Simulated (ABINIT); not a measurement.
# TiSi (Amm2) in ABINIT: reference runs

Aim: a first look at TiSi with PBEsol, on the cell as given and on a disturbed one.

Program: ABINIT 10.8.3 (patched build). These are calculated values, not measurements. Logs are shortened: lines on timing, memory, paths and dates and some standing lists are left out, and cuts for length are marked. The log counts tension as positive stress, the text compression.

### Step 1. Starting point

It takes space group Amm2 (No. 38, orthorhombic). The conventional cell has a = 3.799 Å, b = 3.613 Å, c = 4.279 Å, α = 90.00°, β = 90.00°, γ = 90.00°. Ti (site symmetry mm2) is surrounded by 8 Si at 2.62 to 2.90 Å and 4 Ti at 2.80 Å. Si (site symmetry mm2) is surrounded by 8 Ti at 2.62 to 2.90 Å and 4 Si at 2.80 Å.

The cell comes from a database or a generator and needn't be the stable form of this composition.

### Step 2. Single point, PBEsol

File run.abi:

```
# Pseudopotentials
pp_dirpath "./"
pseudos "Ti.upf, Si.upf"

# Structure
acell 3*1.0 Angstrom
rprim
     3.7989490000     0.0000000000     0.0000000000
     0.0000000000     1.8066970000     2.1394810000
     0.0000000000    -1.8066970000     2.1394810000
ntypat 2
znucl 22 14
natom 2
typat 1 2
xcart
     0.0000000000     0.0000000000     0.1918515402
     1.8994745000     0.0000000000     2.3819441028 Angstrom
chkprim 0
chksymtnons 0
tolsym 1.0e-6

# Plane-wave basis
ecut 1142.878222 eV

# k points
kptopt 1
ngkpt 7 10 10
nshiftk 1
shiftk 0.0 0.0 0.0

# Exchange and correlation
ixc -116133

# Bands and occupations
nband 12
occopt 3
tsmear 0.00183747

# SCF cycle
nstep 100
tolvrs 1.0e-10

# Output
iomode 3
prtwf 0
prtden 0
prteig 0
prtebands 0
enunit 1
```

Potentials or basis: PseudoDojo NC SR PBEsol v0.4.1 standard.

Run with:

```sh
$ abinit run.abi > log 2>&1
```

run.abo:

```text
.Version 10.8.3 of ABINIT
 Symmetries : space group Am m 2 (# 38); Bravais oC (1-face-center ortho.)
================================================================================
 Values of the parameters that define the memory need of the present run
     intxc =       0    ionmov =       0      iscf =       7    lmnmax =       6
     lnmax =       6     mgfft =      45  mpssoang =       3    mqgrid =    3001
     natom =       2  nloc_mem =       1    nspden =       1   nspinor =       1
    nsppol =       1      nsym =       4    n1xccc =    2501    ntypat =       2
    occopt =       3   xclevel =       2
       mpw =        2593          nfft =       46080          nkpt =         124
================================================================================
================================================================================

--------------------------------------------------------------------------------
------------- Echo of variables that govern the present computation ------------
--------------------------------------------------------------------------------
 -outvars: echo values of preprocessed input variables --------
            acell      1.8897261259E+00  1.8897261259E+00  1.8897261259E+00 Bohr
              amu      4.78800000E+01  2.80855000E+01
          chkprim           0
      chksymtnons           0
             ecut      4.20000000E+01 Hartree
           enunit           1
                       outvar_i_n : Printing only first  50 k-points.
              ixc     -116133
                       outvar_i_n : Printing only first  50 k-points.
         kptrlatt        7    0    0      0   10    0      0    0   10
          kptrlen      5.02528122E+01
            natom           2
            nband          12
            ngfft          45      32      32
             nkpt         124
            nstep         100
             nsym           4
           ntypat           2
                       prtocc : prtvol=0, do not print more k-points.
           occopt           3
           prtden           0
        prtebands           0
           prteig           0
            prtwf           0
            rprim      3.7989490000E+00  0.0000000000E+00  0.0000000000E+00
                       0.0000000000E+00  1.8066970000E+00  2.1394810000E+00
                       0.0000000000E+00 -1.8066970000E+00  2.1394810000E+00
          spgroup          38
           tolsym      1.00000000E-06
           tolvrs      1.00000000E-10
           tsmear      1.83747000E-03 Hartree
            typat      1  2
                       outvars : Printing only first  50 k-points.
           xangst      0.0000000000E+00  3.5914344580E-18  1.9185154020E-01
                       1.8994745000E+00  2.3480098306E-17  2.3819441028E+00
            xcart      0.0000000000E+00  6.7868275248E-18  3.6254686781E-01
                       3.5894865881E+00  4.4370955209E-17  4.5012220015E+00
             xred      0.0000000000E+00  4.4835999993E-02  4.4835999993E-02
                       5.0000000000E-01  5.5666400001E-01  5.5666400001E-01
            znucl       22.00000   14.00000

================================================================================

 chkinp: Checking input parameters for consistency.

================================================================================
== DATASET  1 ==================================================================

--- !DatasetInfo
iteration_state: {dtset: 1, }
dimensions: {natom: 2, nkpt: 124, mband: 12, nsppol: 1, nspinor: 1, nspden: 1, mpw: 2593, }
cutoff_energies: {ecut:  42.0, pawecutdg:  -1.0, }
electrons: {nelect:   1.60000000E+01, charge:   0.00000000E+00, occopt:   3.00000000E+00, tsmear:   1.83747000E-03, }
meta: {optdriver: 0, ionmov: 0, optcell: 0, iscf: 7, paral_kgb: 0, }
...

 Real(R)+Recip(G) space primitive vectors, cartesian coordinates (Bohr,Bohr^-1):
 R(1)=  7.1789732  0.0000000  0.0000000  G(1)=  0.1392957  0.0000000  0.0000000
 R(2)=  0.0000000  3.4141625  4.0430331  G(2)=  0.0000000  0.1464488  0.1236695
 R(3)=  0.0000000 -3.4141625  4.0430331  G(3)=  0.0000000 -0.1464488  0.1236695
 Unit cell volume ucvol=  1.9819095E+02 bohr^3
 Angles (23,13,12)=  8.03592231E+01  9.00000000E+01  9.00000000E+01 degrees

 getcut: wavevector=  0.0000  0.0000  0.0000  ngfft=  45  32  32
         ecut(hartree)=     42.000   => boxcut(ratio)=   2.07324

--- Pseudopotential description ------------------------------------------------
- pspini: atom type   1  psp file is ./Ti.upf
12 -116133 2 -1 1586                          pspcod,pspxc,lmax,lloc,mmax
     nproj     2     2     2

- pspini: atom type   2  psp file is ./Si.upf
12 -116133 2 -1 1510                          pspcod,pspxc,lmax,lloc,mmax
     nproj     2     2     2

   3.62142215E+02                                ecore*ucvol(ha*bohr**3)
--------------------------------------------------------------------------------

================================================================================

--- !BeginCycle
iteration_state: {dtset: 1, }
solver: {iscf: 7, nstep: 100, nline: 4, wfoptalg: 0, }
tolerances: {tolvrs: 1.00E-10, }
...

     iter   Etot(hartree)      deltaE(h)  residm     vres2
 ETOT  1  -63.501622128282    -6.350E+01 1.626E-01 6.748E+01
 ETOT  2  -63.489094371895     1.253E-02 1.029E-01 5.306E+02
 ETOT  3  -63.573357684620    -8.426E-02 1.855E-02 2.623E+01
 ETOT  4  -63.577638092432    -4.280E-03 8.837E-03 1.032E-01
 ETOT  5  -63.577668285657    -3.019E-05 9.314E-03 8.830E-03
 ETOT  6  -63.577670301033    -2.015E-06 6.098E-03 1.465E-03
 ETOT  7  -63.577670603815    -3.028E-07 3.564E-03 6.270E-05
 ETOT  8  -63.577670625513    -2.170E-08 4.976E-03 6.512E-06
 ETOT  9  -63.577670628819    -3.306E-09 1.783E-03 1.203E-07
 ETOT 10  -63.577670629317    -4.975E-10 2.529E-03 3.013E-09
 ETOT 11  -63.577670629427    -1.098E-10 1.190E-03 2.973E-11

 At SCF step   11       vres2   =  2.97E-11 < tolvrs=  1.00E-10 =>converged.

 Cartesian components of stress tensor (hartree/bohr^3)
  sigma(1 1)=  1.31666035E-04  sigma(3 2)=  0.00000000E+00
  sigma(2 2)=  1.44021923E-04  sigma(3 1)=  0.00000000E+00
  sigma(3 3)=  1.84618293E-04  sigma(2 1)=  0.00000000E+00

--- !ResultsGS
iteration_state: {dtset: 1, }
comment   : Summary of ground state results
lattice_vectors:
- [  7.1789732,   0.0000000,   0.0000000, ]
- [  0.0000000,   3.4141625,   4.0430331, ]
- [  0.0000000,  -3.4141625,   4.0430331, ]
lattice_lengths: [   7.17897,    5.29175,    5.29175, ]
lattice_angles: [ 80.359,  90.000,  90.000, ] # degrees, (23, 13, 12)
lattice_volume:   1.9819095E+02
convergence: {deltae: -1.098E-10, res2:  2.973E-11, residm:  1.190E-03, diffor: null, }
etotal    :  -6.35776706E+01
entropy   :   0.00000000E+00
fermie    :   3.69421014E-01
cartesian_stress_tensor: # hartree/bohr^3
- [  1.31666035E-04,   0.00000000E+00,   0.00000000E+00, ]
- [  0.00000000E+00,   1.44021923E-04,   0.00000000E+00, ]
- [  0.00000000E+00,   0.00000000E+00,   1.84618293E-04, ]
pressure_GPa:  -4.5142E+00
xred      :
- [  0.0000E+00,   4.4836E-02,   4.4836E-02, Ti]
- [  5.0000E-01,   5.5666E-01,   5.5666E-01, Si]
cartesian_forces: # hartree/bohr
- [ -0.00000000E+00,   4.57264885E-22,   8.16994951E-04, ]
- [ -0.00000000E+00,  -4.57264885E-22,  -8.16994951E-04, ]
force_length_stats: {min:   8.16994951E-04, max:   8.16994951E-04, mean:   8.16994951E-04, }
...

 Integrated electronic density in atomic spheres:
 ------------------------------------------------
 Atom  Sphere_radius  Integrated_density
    1        2.00000          9.58770214
    2        2.00000          1.73573223
================================================================================

 ----iterations are completed or convergence reached----

 Mean square residual over all n,k,spin=   55.964E-07; max=  11.896E-04
 reduced coordinates (array xred) for    2 atoms
       0.000000000000      0.044835999993      0.044835999993
       0.500000000000      0.556664000007      0.556664000007
 rms dE/dt=  2.6970E-03; max dE/dt=  3.3032E-03; dE/dt below (all hartree)
    1       0.000000000000     -0.003303035757     -0.003303035757
    2       0.000000000000      0.003303239567      0.003303239567

 cartesian coordinates (angstrom) at end:
    1      0.00000000000000     0.00000000000000     0.19185154020000
    2      1.89947450000000     0.00000000000000     2.38194410280000

 cartesian forces (hartree/bohr) at end:
    1     -0.00000000000000     0.00000000000000     0.00081699495070
    2     -0.00000000000000    -0.00000000000000    -0.00081699495070
 frms,max,avg= 4.7169225E-04 8.1699495E-04   0.000E+00  0.000E+00 -2.521E-08 h/b

 cartesian forces (eV/Angstrom) at end:
    1     -0.00000000000000     0.00000000000000     0.04201156951143
    2     -0.00000000000000    -0.00000000000000    -0.04201156951143
 frms,max,avg= 2.4255391E-02 4.2011570E-02   0.000E+00  0.000E+00 -1.296E-06 e/A
 length scales=  1.889726125908  1.889726125908  1.889726125908 bohr
              =  1.000000000000  1.000000000000  1.000000000000 angstroms
 Fermi (or HOMO) energy (eV) =  10.05246   Average Vxc (eV)= -11.77980
 Eigenvalues (   eV  ) for nkpt= 124  k points:
 kpt#   1, nband= 12, wtk=  0.00143, kpt=  0.0000  0.0000  0.0000 (reduced coord)
 -46.36254  -22.88094  -22.47939  -22.36580   -1.55788    7.71419    8.50627    9.03547
  11.73202   12.44407   12.90769   15.23295
 prteigrs : prtvol=0 or 1, do not print more k-points.

--- !EnergyTerms
iteration_state     : {dtset: 1, }
comment             : Components of total free energy in Hartree
kinetic             :  2.51820087996501E+01
hartree             :  1.49672864426111E+01
xc                  : -1.02649072664093E+01
Ewald energy        : -4.49942790689834E+01
psp_core            :  1.82723891071865E+00
local_psp           : -5.13063340411954E+01
non_local_psp       :  1.01163561312351E+00
internal            : -6.35773506104848E+01
'-kT*entropy'       : -3.20018941711395E-04
total_energy        : -6.35776706294265E+01
total_energy_eV     : -1.73003655211709E+03
band_energy         : -6.59714646625058E+00
...

 Cartesian components of stress tensor (hartree/bohr^3)
  sigma(1 1)=  1.31666035E-04  sigma(3 2)=  0.00000000E+00
  sigma(2 2)=  1.44021923E-04  sigma(3 1)=  0.00000000E+00
  sigma(3 3)=  1.84618293E-04  sigma(2 1)=  0.00000000E+00

-Cartesian components of stress tensor (GPa)         [Pressure= -4.5142E+00 GPa]
- sigma(1 1)=  3.87374848E+00  sigma(3 2)=  0.00000000E+00
- sigma(2 2)=  4.23727127E+00  sigma(3 1)=  0.00000000E+00
- sigma(3 3)=  5.43165771E+00  sigma(2 1)=  0.00000000E+00

== END DATASET(S) ==============================================================
================================================================================

 -outvars: echo values of variables after computation  --------
            acell      1.8897261259E+00  1.8897261259E+00  1.8897261259E+00 Bohr
           etotal     -6.3577670629E+01
            fcart     -0.0000000000E+00  4.5726488502E-22  8.1699495070E-04
                      -0.0000000000E+00 -4.5726488502E-22 -8.1699495070E-04
            rprim      3.7989490000E+00  0.0000000000E+00  0.0000000000E+00
                       0.0000000000E+00  1.8066970000E+00  2.1394810000E+00
                       0.0000000000E+00 -1.8066970000E+00  2.1394810000E+00
           strten      1.3166603475E-04  1.4402192306E-04  1.8461829314E-04
                       0.0000000000E+00  0.0000000000E+00  0.0000000000E+00
           xangst      0.0000000000E+00  3.5914344580E-18  1.9185154020E-01
                       1.8994745000E+00  2.3480098306E-17  2.3819441028E+00
             xred      0.0000000000E+00  4.4835999993E-02  4.4835999993E-02
                       5.0000000000E-01  5.5666400001E-01  5.5666400001E-01
 Calculation completed.
```

Run time: 1.9 min. Hardware: 1 thread of Arm Neoverse V1, shared host; peak memory 0.12 GiB.

Results:

```
Free energy                                           : -1730.0366 eV
Pressure                                              : -4.5 GPa
Largest force                                         : 0.042 eV/Å
Band gap on the k mesh                                : none (metal or under the smearing width)
Valence electrons inside the program's atomic spheres : Ti 9.59; Si 1.74
```

Forces on the atoms (eV/Å):
```
Ti   0.000  0.000  0.042
Si   0.000  0.000 -0.042
```

Levels at points of the mesh, in eV from the Fermi level:
```csv
k point,band 6,band 7,band 8,band 9,band 10,band 11
"(0.00, 0.00, 0.00)",-2.34,-1.55,-1.02,1.68,2.39,2.86
"(0.00, 0.50, 0.00)",-6.23,-2.76,-0.82,1.75,2.34,4.31
"(0.00, 0.50, 0.50)",-3.76,-1.31,-1.25,-0.81,-0.21,2.96
```

### Step 3. Equation of state, PBEsol

Changes to run.abi since step 2:

```diff
@@ -1 +1,12 @@
+# Datasets: one volume each
+ndtset 7
+getwfk -1
+scalecart1 3*0.9795861087
+scalecart2 3*0.9864848297
+scalecart3 3*0.9932883884
+scalecart4 3*1.0000000000
+scalecart5 3*1.0066227096
+scalecart6 3*1.0131594038
+scalecart7 3*1.0196128224
+
 # Pseudopotentials
@@ -14,5 +25,5 @@
 typat 1 2
-xcart
-     0.0000000000     0.0000000000     0.1918515402
-     1.8994745000     0.0000000000     2.3819441028 Angstrom
+xred
+     0.0000000000     0.0448360000     0.0448360000
+     0.5000000000     0.5566640000     0.5566640000
 chkprim 0
@@ -22,3 +33,3 @@
 # Plane-wave basis
-ecut 1142.878222 eV
+ecut 42.0
 
@@ -44,3 +55,3 @@
 iomode 3
-prtwf 0
+prtwf 1
 prtden 0
@@ -48,2 +59,2 @@
 prtebands 0
-enunit 1
+enunit 2
```

Potentials or basis: PseudoDojo NC SR PBEsol v0.4.1 standard.

Run with:

```sh
$ abinit run.abi > log 2>&1
```

Wall time 13 min (1 thread of Arm Neoverse V1, shared host); peak memory 0.16 GiB.

It converged, with:

* Equilibrium volume: 14.21 Å³/atom
* Bulk modulus at fixed shape and positions: 147 GPa
* Pressure derivative of the bulk modulus: 4.0

Energy against volume, from the lowest point:
```tsv
volume (Å³/atom)	energy (meV/atom)
13.803	5.24
14.097	0.00
14.391	0.56
14.684	6.37
14.978	16.91
15.272	31.72
15.566	50.35
```

Caveat: pressures at fixed basis lie under the slope of the energies; the cell was scaled at fixed shape and fractional positions, which overstates the stiffness of a crystal with free parameters, most of all of layers and chains.

### Step 4. Single point, PBEsol (atoms moved at random, drawn with an rms of 0.05 Å)

File run.abi:

```
pp_dirpath "./"
pseudos "Ti.upf, Si.upf"

acell 3.798949 2.8002737365 2.8002737365 Angstrom
rprim
     1.0000000000     0.0000000000     0.0000000000
     0.0000000000     0.6451858533     0.7640256637
     0.0000000000    -0.6451858533     0.7640256637
ntypat 2
znucl 22 14
natom 2
typat 1 2
xcart
     0.0132236686    -0.0483103997     0.4234349467
     3.6107507042    -0.0333597820     4.5341767615
chkprim 0
chksymtnons 0
tolsym 1.0e-6

ecut 1142.878222 eV

kptopt 1
ngkpt 7 10 10
nshiftk 1
shiftk 0.0 0.0 0.0

ixc -116133

nband 12
occopt 3
tsmear 0.00183747

nstep 100
tolvrs 1.0e-10

iomode 3
prtwf 0
prtden 0
prteig 0
prtebands 0
```

Potentials or basis: PseudoDojo NC SR PBEsol v0.4.1 standard.

Run with:

```sh
$ abinit run.abi > log 2>&1
```

run.abo:

```text
.Version 10.8.3 of ABINIT
 Symmetries : space group P1 (#  1); Bravais aP (primitive triclinic)
================================================================================
 Values of the parameters that define the memory need of the present run
     intxc =       0    ionmov =       0      iscf =       7    lmnmax =       6
     lnmax =       6     mgfft =      45  mpssoang =       3    mqgrid =    3001
     natom =       2  nloc_mem =       1    nspden =       1   nspinor =       1
    nsppol =       1      nsym =       1    n1xccc =    2501    ntypat =       2
    occopt =       3   xclevel =       2
       mpw =        2593          nfft =       46080          nkpt =         352
================================================================================
================================================================================

--------------------------------------------------------------------------------
------------- Echo of variables that govern the present computation ------------
[... 203 lines left out ...]
- sigma(2 2)=  4.22172981E+00  sigma(3 1)= -9.87219024E-03
- sigma(3 3)=  5.47093843E+00  sigma(2 1)= -5.35693536E-03

== END DATASET(S) ==============================================================
================================================================================

 -outvars: echo values of variables after computation  --------
            acell      7.1789731763E+00  5.2917504396E+00  5.2917504396E+00 Bohr
           etotal     -6.3577680152E+01
            fcart      6.7757794506E-04  9.6446226844E-04  5.7540652849E-04
                      -6.7757794506E-04 -9.6446226844E-04 -5.7540652849E-04
            rprim      1.0000000000E+00  0.0000000000E+00  0.0000000000E+00
                       0.0000000000E+00  6.4518585330E-01  7.6402566370E-01
                       0.0000000000E+00 -6.4518585330E-01  7.6402566370E-01
           strten      1.3257041146E-04  1.4349367970E-04  1.8595341768E-04
                       3.4471507681E-08 -3.3554892605E-07 -1.8207853212E-07
           xangst      6.9976640629E-03 -2.5564762554E-02  2.2407212394E-01
                       1.9107269856E+00 -1.7653236383E-02  2.3993830108E+00
             xred      1.8420000013E-03  4.5290999963E-02  5.9440999963E-02
                       5.0296199965E-01  5.5585399960E-01  5.6562499960E-01
 Calculation completed.
```

Wall time 6.1 min (1 thread of Arm Neoverse V1, shared host); peak memory 0.23 GiB.

What came out:

| Item | Value |
| --- | --- |
| Free energy | -1730.0368 eV |
| Pressure | -4.5 GPa |
| Largest force | 0.067 eV/Å |
| Band gap on the k mesh | none (metal or under the smearing width) |
| Valence electrons inside the program's atomic spheres | Ti 9.59; Si 1.74 |

Forces in eV/Å, atoms in the order of the input:
```
Ti   0.035  0.050  0.030
Si  -0.035 -0.050 -0.030
```

### Step 5. The runs side by side

```tsv
task	cell	gap on the mesh (eV)	pressure (GPa)	largest force (eV/Å)
single point	as given	none	-4.5	0.04
equation of state	as given	-	-	-
single point	atoms moved at random, drawn with an rms of 0.05 Å	none	-4.5	0.07
```

Alike in all rows: level PBEsol; potentials or basis PseudoDojo NC SR PBEsol v0.4.1 standard; no spin polarisation; k mesh 7 × 10 × 10; cutoff (eV) 1143; smearing fermi-dirac 0.05 eV.

Caveats: pressures at fixed basis lie under the slope of the energies (some runs); the cell was scaled at fixed shape and fractional positions, which overstates the stiffness of a crystal with free parameters, most of all of layers and chains (some runs).

Absolute energies hang on the potentials; compare differences alone.
